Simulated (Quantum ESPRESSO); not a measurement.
# Ag3Au4 in Quantum ESPRESSO: notebook

The runs below take Ag3Au4 through work function, with PBE.

All numbers are computed with Quantum ESPRESSO 7.5; they aren't measurements. Logs are shortened: lines on timing, memory, paths and dates and some standing lists are left out, and cuts for length are marked.

## Step 1: The slab as given

The cell holds a slab with vacuum, 7 atoms: a = 2.915 Å, b = 2.915 Å, c = 29.192 Å, α = 90.00°, β = 90.00°, γ = 120.00°.

## Step 2: Work function, PBE

File pw.in:

```
&CONTROL
  calculation = 'scf'
  prefix = 'pwscf'
  outdir = './tmp'
  pseudo_dir = './pseudo'
  tprnfor = .true.
  disk_io = 'low'
/
&SYSTEM
  ibrav = 0
  celldm(1) = 8
  nat = 7
  ntyp = 2
  ecutwfc = 82
  nbnd = 84
  occupations = 'smearing'
  smearing = 'mp'
  degauss = 0.00367493
/
&ELECTRONS
  conv_thr = 7d-09
  electron_maxstep = 150
  mixing_beta = 0.3
  mixing_mode = 'local-TF'
/
ATOMIC_SPECIES
Au   196.9666 Au.upf
Ag   107.8682 Ag.upf
CELL_PARAMETERS alat
  0.6886104678464  -0.0000000000000   0.0000000000000
 -0.3443052339259   0.5963541584684   0.0000000000000
  0.0000000000000   0.0000000000000   6.8955924956326
ATOMIC_POSITIONS crystal
Au     0.3333333333    0.6666666667    0.2569203796
Ag     0.6666666667    0.3333333333    0.3379469198
Au     0.0000000000    0.0000000000    0.4189734599
Ag     0.3333333334    0.6666666667    0.5000000000
Au     0.6666666667    0.3333333333    0.5810265401
Ag     0.0000000000    0.0000000000    0.6620530802
Au     0.3333333334    0.6666666667    0.7430796204
K_POINTS automatic
5 5 1 0 0 0
```

File pp_density.in:

```
&INPUTPP
  prefix = 'pwscf'
  outdir = './tmp'
  filplot = 'density.dat'
  plot_num = 0
/
&PLOT
  nfile = 1
  filepp(1) = 'density.dat'
  iflag = 3
  output_format = 6
  fileout = 'density.cube'
/
```

File pp_potential.in:

```
&INPUTPP
  prefix = 'pwscf'
  outdir = './tmp'
  filplot = 'potential.dat'
  plot_num = 11
/
&PLOT
  nfile = 1
  filepp(1) = 'potential.dat'
  iflag = 3
  output_format = 6
  fileout = 'potential.cube'
/
```

File pp_elf.in:

```
&INPUTPP
  prefix = 'pwscf'
  outdir = './tmp'
  filplot = 'elf.dat'
  plot_num = 8
/
&PLOT
  nfile = 1
  filepp(1) = 'elf.dat'
  iflag = 3
  output_format = 6
  fileout = 'elf.cube'
/
```

Potentials or basis: PseudoDojo 0.4.1 SR PBE standard.

The run is started by

```
$ OMP_NUM_THREADS=1 mpirun -n 2 pw.x -in pw.in > pw.out
$ OMP_NUM_THREADS=1 mpirun -n 1 pp.x -in pp_density.in > pp_density.out
$ OMP_NUM_THREADS=1 mpirun -n 1 pp.x -in pp_potential.in > pp_potential.out
$ OMP_NUM_THREADS=1 mpirun -n 1 pp.x -in pp_elf.in > pp_elf.out
```

pw.out:

```text
This program is part of the open-source Quantum ESPRESSO suite
     for quantum simulation of materials; please cite
         "P. Giannozzi et al., J. Phys.:Condens. Matter 21 395502 (2009);
         "P. Giannozzi et al., J. Phys.:Condens. Matter 29 465901 (2017);
         "P. Giannozzi et al., J. Chem. Phys. 152 154105 (2020);
     in publications or presentations arising from this work. More details at

     Message from routine setup:
     using ibrav=0 with symmetry is DISCOURAGED, use correct ibrav instead

     Subspace diagonalization in iterative solution of the eigenvalue problem:
     a serial algorithm will be used

     --------------------
     sticks:   dense  smooth     PW     G-vecs:    dense   smooth      PW
     Min         339     339     99                72607    72607   11399
     Max         346     346    100                72612    72612   11422
     Sum         685     685    199               145219   145219   22821

     Using Slab Decomposition

     bravais-lattice index     =            0
     lattice parameter (alat)  =       8.0000  a.u.
     unit-cell volume          =    1449.8378 (a.u.)^3
     number of atoms/cell      =            7
     number of atomic types    =            2
     number of electrons       =       133.00
     number of Kohn-Sham states=           84
     kinetic-energy cutoff     =      82.0000  Ry
     charge density cutoff     =     328.0000  Ry
     scf convergence threshold =      7.0E-09
     mixing beta               =       0.3000
     number of iterations used =            8  local-TF  mixing
     Exchange-correlation= PBE
                           (   1   4   3   4   0   0   0)

     celldm(1)=   8.000000  celldm(2)=   0.000000  celldm(3)=   0.000000
     celldm(4)=   0.000000  celldm(5)=   0.000000  celldm(6)=   0.000000

     crystal axes: (cart. coord. in units of alat)
               a(1) = (   0.688610  -0.000000   0.000000 )
               a(2) = (  -0.344305   0.596354   0.000000 )
               a(3) = (   0.000000   0.000000   6.895592 )

     reciprocal axes: (cart. coord. in units 2 pi/alat)
               b(1) = (  1.452200  0.838428 -0.000000 )
               b(2) = (  0.000000  1.676856 -0.000000 )
               b(3) = ( -0.000000 -0.000000  0.145020 )

     PseudoPot. # 1 for Au read from file:
     Au.upf
     Pseudo is Norm-conserving + core correction, Zval = 19.0
     Generated using ONCVPSP code by D. R. Hamann
     Using radial grid of 1356 points,  7 beta functions with:
                l(1) =   0
                l(2) =   0
                l(3) =   1
                l(4) =   1
                l(5) =   2
                l(6) =   2
                l(7) =   3

     PseudoPot. # 2 for Ag read from file:
     Ag.upf
     Pseudo is Norm-conserving + core correction, Zval = 19.0
     Generated using ONCVPSP code by D. R. Hamann
     Using radial grid of 1538 points,  6 beta functions with:
                l(1) =   0
                l(2) =   0
                l(3) =   1
                l(4) =   1
                l(5) =   2
                l(6) =   2

     atomic species   valence    mass     pseudopotential
     Au               19.00   196.96660     Au( 1.00)
     Ag               19.00   107.86820     Ag( 1.00)

     12 Sym. Ops., with inversion, found ( 6 have fractional translation)

   Cartesian axes

     site n.     atom                  positions (alat units)
         1        Au     tau(   1) = (  -0.0000000   0.3975694   1.7716182  )
         2        Ag     tau(   2) = (   0.3443052   0.1987847   2.3303442  )
         3        Au     tau(   3) = (   0.0000000   0.0000000   2.8890702  )
         4        Ag     tau(   4) = (   0.0000000   0.3975694   3.4477962  )
         5        Au     tau(   5) = (   0.3443052   0.1987847   4.0065222  )
         6        Ag     tau(   6) = (   0.0000000   0.0000000   4.5652483  )
         7        Au     tau(   7) = (   0.0000000   0.3975694   5.1239743  )

     number of k points=     5  Methfessel-Paxton smearing, width (Ry)=  0.0037
                       cart. coord. in units 2pi/alat
        k(    1) = (   0.0000000   0.0000000   0.0000000), wk =   0.0800000
        k(    2) = (   0.0000000   0.3353712   0.0000000), wk =   0.4800000
        k(    3) = (   0.0000000   0.6707424   0.0000000), wk =   0.4800000
        k(    4) = (   0.2904400   0.5030568   0.0000000), wk =   0.4800000
        k(    5) = (   0.2904400   0.8384280   0.0000000), wk =   0.4800000

     Dense  grid:   145219 G-vectors     FFT dimensions: (  36,  36, 320)

     Initial potential from superposition of free atoms

     starting charge     132.9982, renormalised to     133.0000

     negative rho (up, down):  2.061E-05 0.000E+00
     Starting wfcs are   70 randomized atomic wfcs +   14 random wfcs

     Self-consistent Calculation

     iteration #  1     ecut=    82.00 Ry     beta= 0.30
     Davidson diagonalization with overlap
     ethr =  1.00E-02,  avg # of iterations =  6.8

     Threshold (ethr) on eigenvalues was too large:
     Diagonalizing with lowered threshold

     Davidson diagonalization with overlap
     ethr =  3.45E-04,  avg # of iterations =  1.4

     negative rho (up, down):  6.378E-04 0.000E+00

     total energy              =   -2115.76537600 Ry
     estimated scf accuracy    <       0.46633919 Ry

     iteration #  2     ecut=    82.00 Ry     beta= 0.30
     Davidson diagonalization with overlap
     ethr =  3.51E-04,  avg # of iterations =  1.0
[... 116 lines left out ...]
     total energy              =   -2115.71869346 Ry
     estimated scf accuracy    <       0.00000022 Ry

     iteration # 16     ecut=    82.00 Ry     beta= 0.30
     Davidson diagonalization with overlap
     ethr =  1.32E-10,  avg # of iterations =  1.0

     End of self-consistent calculation

          k = 0.0000 0.0000 0.0000 ( 18021 PWs)   bands (ev):

   -97.2553 -97.2553 -96.4309 -96.4309 -83.7603 -83.5007 -83.5007 -48.6453
   -48.6428 -48.5153 -48.5153 -48.5152 -48.5152 -47.7960 -47.7960 -47.7034
   -47.7034 -47.7034 -47.7034 -47.2157 -47.1938 -47.1938 -46.9620 -46.9620
   -46.9321 -46.9321 -46.9321 -46.9321  -0.3536   0.1290   1.0940   1.1953
     1.7302   2.0949   2.1490   3.5025   3.5025   3.5540   3.6580   3.7347
     3.7347   3.7780   3.7780   3.8007   3.8007   3.9377   3.9377   3.9385
     4.2930   4.5370   4.5370   4.5762   4.5762   4.7073   4.7073   5.0103
     5.0819   5.0819   5.1021   5.1021   5.5226   5.5226   5.7634   5.7634
     6.2408   6.3601   6.3601   6.3656   6.3656   8.1073   8.5744  12.5695
    13.3309  13.3953  14.6933  15.0113  16.7232  17.1805  19.1076  19.8815
    22.0394  22.5179  22.8793  23.3197
[... 45 lines left out ...]
   -97.2481 -97.2481 -96.4236 -96.4236 -83.7494 -83.4899 -83.4899 -48.6463
   -48.6457 -48.6243 -48.6237 -48.5846 -48.5845 -47.8341 -47.8341 -47.7764
   -47.7764 -47.7727 -47.7727 -47.2921 -47.2459 -47.2031 -47.0302 -47.0302
   -46.9841 -46.9841 -46.9501 -46.9501   2.1423   2.2793   2.4961   2.5169
     2.6069   2.7678   2.8871   2.9833   3.1492   3.2074   3.3639   3.4328
     3.4917   3.6576   3.9522   4.1145   4.2118   4.2386   4.3201   4.5568
     4.5723   4.7317   5.0841   5.1621   5.3234   5.4002   5.5060   5.5402
     5.6171   5.8022   5.9739   6.0686   6.0701   6.1937   6.1968   9.7867
    10.0192  10.1432  10.6260  11.1872  11.4323  11.6142  11.8150  12.5544
    13.0626  13.8871  14.4682  15.1248  15.3234  16.0768  16.2633  16.4889
    17.3039  17.8688  18.1291  18.5367

     the Fermi energy is     8.1436 ev

!    total energy              =   -2115.71869346 Ry
     estimated scf accuracy    <          2.5E-09 Ry
     smearing contrib. (-TS)   =      -0.00024101 Ry
     internal energy E=F+TS    =   -2115.71845244 Ry

     The total energy is F=E-TS. E is the sum of the following terms:
     one-electron contribution =  -15564.46043236 Ry
     hartree contribution      =    7806.99432592 Ry
     xc contribution           =    -347.34603237 Ry
     ewald contribution        =    5989.09368637 Ry

     convergence has been achieved in  16 iterations

     Forces acting on atoms (cartesian axes, Ry/au):

     atom    1 type  1   force =     0.00000000    0.00000000    0.00476980
     atom    2 type  2   force =     0.00000000    0.00000000   -0.01025945
     atom    3 type  1   force =    -0.00000000   -0.00000000    0.00163478
     atom    4 type  2   force =     0.00000000   -0.00000000    0.00000000
     atom    5 type  1   force =     0.00000000    0.00000000   -0.00163478
     atom    6 type  2   force =     0.00000000   -0.00000000    0.01025945
     atom    7 type  1   force =    -0.00000000   -0.00000000   -0.00476980

     Total force =     0.016167     Total SCF correction =     0.000260

=------------------------------------------------------------------------------=
   JOB DONE.
=------------------------------------------------------------------------------=
```

It took 2.6 min on 2 MPI ranks of Arm Neoverse V2, shared host; peak memory 0.46 GiB.

What came out:

| Item | Value |
| --- | --- |
| Free energy | -28785.8193 eV |
| Largest force | 0.264 eV/Å |
| Band gap on the k mesh | none (metal or under the smearing width) |
| Work function of the upper face | 5.34 eV |
| Work function of the lower face | 5.34 eV |

Forces in eV/Å, atoms in the order of the input:
```
Au   0.000  0.000  0.123
Ag   0.000  0.000 -0.264
Au   0.000  0.000  0.042
Ag   0.000  0.000  0.000
Au   0.000  0.000 -0.042
Ag   0.000  0.000  0.264
Au   0.000  0.000 -0.123
```

Caveat: the k mesh is coarse (spacing up to 0.50 Å⁻¹), so the values aren't converged. The run has no spin-orbit coupling, so splittings on Au are missing.

## Step 3: Work function, PBE

Changes to pw.in since step 2:

```diff
@@ -17,3 +17,3 @@
   smearing = 'mp'
-  degauss = 0.00367493
+  degauss = 0.00734986
 /
```

pp_density.in is that of step 2.

pp_potential.in is that of step 2.

pp_elf.in is that of step 2.

Potentials or basis: PseudoDojo 0.4.1 SR PBE standard.

The run is started by

```
$ OMP_NUM_THREADS=1 mpirun -n 2 pw.x -in pw.in > pw.out
$ OMP_NUM_THREADS=1 mpirun -n 1 pp.x -in pp_density.in > pp_density.out
$ OMP_NUM_THREADS=1 mpirun -n 1 pp.x -in pp_potential.in > pp_potential.out
$ OMP_NUM_THREADS=1 mpirun -n 1 pp.x -in pp_elf.in > pp_elf.out
```

pw.out:

```text
This program is part of the open-source Quantum ESPRESSO suite
     for quantum simulation of materials; please cite
[... 11 lines left out ...]
     --------------------
     sticks:   dense  smooth     PW     G-vecs:    dense   smooth      PW
     Min         339     339     99                72607    72607   11399
     Max         346     346    100                72612    72612   11422
     Sum         685     685    199               145219   145219   22821

     Using Slab Decomposition

     bravais-lattice index     =            0
     lattice parameter (alat)  =       8.0000  a.u.
     unit-cell volume          =    1449.8378 (a.u.)^3
     number of atoms/cell      =            7
     number of atomic types    =            2
     number of electrons       =       133.00
     number of Kohn-Sham states=           84
     kinetic-energy cutoff     =      82.0000  Ry
     charge density cutoff     =     328.0000  Ry
     scf convergence threshold =      7.0E-09
     mixing beta               =       0.3000
     number of iterations used =            8  local-TF  mixing
     Exchange-correlation= PBE
                           (   1   4   3   4   0   0   0)

     celldm(1)=   8.000000  celldm(2)=   0.000000  celldm(3)=   0.000000
[... 216 lines left out ...]
          k = 0.0000 0.0000 0.0000 ( 18021 PWs)   bands (ev):

   -97.2393 -97.2393 -96.4255 -96.4255 -83.7433 -83.4907 -83.4907 -48.6293
   -48.6268 -48.4994 -48.4994 -48.4993 -48.4993 -47.7911 -47.7911 -47.6980
   -47.6980 -47.6980 -47.6980 -47.1985 -47.1771 -47.1771 -46.9520 -46.9520
   -46.9221 -46.9221 -46.9221 -46.9221  -0.3387   0.1424   1.0997   1.2019
     1.7462   2.1039   2.1578   3.5187   3.5187   3.5700   3.6712   3.7502
     3.7502   3.7880   3.7880   3.8109   3.8109   3.9477   3.9522   3.9522
     4.3000   4.5462   4.5462   4.5847   4.5847   4.7224   4.7224   5.0184
     5.0900   5.0900   5.1097   5.1097   5.5366   5.5366   5.7780   5.7780
     6.2510   6.3649   6.3649   6.3707   6.3707   8.1099   8.5785  12.5753
    13.3268  13.3910  14.6860  15.0143  16.7220  17.1813  19.1076  19.8818
    22.0424  22.5195  22.8941  23.3332
[... 45 lines left out ...]
   -97.2321 -97.2321 -96.4182 -96.4182 -83.7325 -83.4798 -83.4798 -48.6304
   -48.6298 -48.6083 -48.6077 -48.5687 -48.5686 -47.8287 -47.8287 -47.7714
   -47.7714 -47.7673 -47.7673 -47.2753 -47.2292 -47.1860 -47.0202 -47.0202
   -46.9742 -46.9742 -46.9400 -46.9400   2.1575   2.2946   2.5115   2.5288
     2.6203   2.7802   2.8985   2.9942   3.1622   3.2178   3.3744   3.4423
     3.5013   3.6683   3.9621   4.1248   4.2242   4.2494   4.3304   4.5651
     4.5853   4.7418   5.0968   5.1762   5.3305   5.4080   5.5174   5.5529
     5.6283   5.8107   5.9854   6.0752   6.0770   6.2006   6.2036   9.8025
    10.0315  10.1539  10.6386  11.1975  11.4396  11.6214  11.8237  12.5619
    13.0691  13.8948  14.4817  15.1336  15.3342  16.0896  16.2718  16.4973
    17.3122  17.8747  18.1340  18.5459

     the Fermi energy is     8.1516 ev

!    total energy              =   -2115.71895086 Ry
     estimated scf accuracy    <          2.8E-09 Ry
     smearing contrib. (-TS)   =      -0.00053715 Ry
     internal energy E=F+TS    =   -2115.71841371 Ry

     The total energy is F=E-TS. E is the sum of the following terms:
     one-electron contribution =  -15564.56921976 Ry
     hartree contribution      =    7807.10488792 Ry
     xc contribution           =    -347.34776825 Ry
     ewald contribution        =    5989.09368637 Ry

     convergence has been achieved in  16 iterations

     Forces acting on atoms (cartesian axes, Ry/au):

     atom    1 type  1   force =     0.00000000    0.00000000    0.00470783
     atom    2 type  2   force =     0.00000000    0.00000000   -0.01016917
     atom    3 type  1   force =    -0.00000000   -0.00000000    0.00165306
     atom    4 type  2   force =     0.00000000    0.00000000    0.00000000
     atom    5 type  1   force =     0.00000000    0.00000000   -0.00165306
     atom    6 type  2   force =     0.00000000    0.00000000    0.01016917
     atom    7 type  1   force =    -0.00000000   -0.00000000   -0.00470783

     Total force =     0.016019     Total SCF correction =     0.000452

=------------------------------------------------------------------------------=
   JOB DONE.
=------------------------------------------------------------------------------=
```

pp_potential.out:

```text
This program is part of the open-source Quantum ESPRESSO suite
     for quantum simulation of materials; please cite
         "P. Giannozzi et al., J. Phys.:Condens. Matter 21 395502 (2009);
         "P. Giannozzi et al., J. Phys.:Condens. Matter 29 465901 (2017);
         "P. Giannozzi et al., J. Chem. Phys. 152 154105 (2020);
     in publications or presentations arising from this work. More details at

     IMPORTANT: XC functional enforced from input :
     Exchange-correlation= PBE
                           (   1   4   3   4   0   0   0)
     Any further DFT definition will be discarded
     Please, verify this is what you really want

     G-vector sticks info
     --------------------
     sticks:   dense  smooth     PW     G-vecs:    dense   smooth      PW
     Sum         685     685    199               145219   145219   22821

     Using Slab Decomposition

     Calling punch_plot, plot_num =  11
     Writing data to file  potential.dat
     Reading data from file  potential.dat

     Writing data to be plotted to file potential.cube
     Plot Type: 3D                     Output format: Gaussian cube

=------------------------------------------------------------------------------=
   JOB DONE.
=------------------------------------------------------------------------------=
```

It took 2.6 min on 2 MPI ranks of Arm Neoverse V2, shared host; peak memory 0.48 GiB.

Results:

```
Free energy                     : -28785.8228 eV
Largest force                   : 0.261 eV/Å
Band gap on the k mesh          : none (metal or under the smearing width)
Work function of the upper face : 5.32 eV
Work function of the lower face : 5.32 eV
```

Forces in eV/Å, atoms in the order of the input:
```
Au   0.000  0.000  0.121
Ag   0.000  0.000 -0.261
Au   0.000  0.000  0.043
Ag   0.000  0.000  0.000
Au   0.000  0.000 -0.043
Ag   0.000  0.000  0.261
Au   0.000  0.000 -0.121
```

Caveat: the k mesh is coarse (spacing up to 0.50 Å⁻¹), so the values aren't converged.

(Continued in part 2 of 3.)
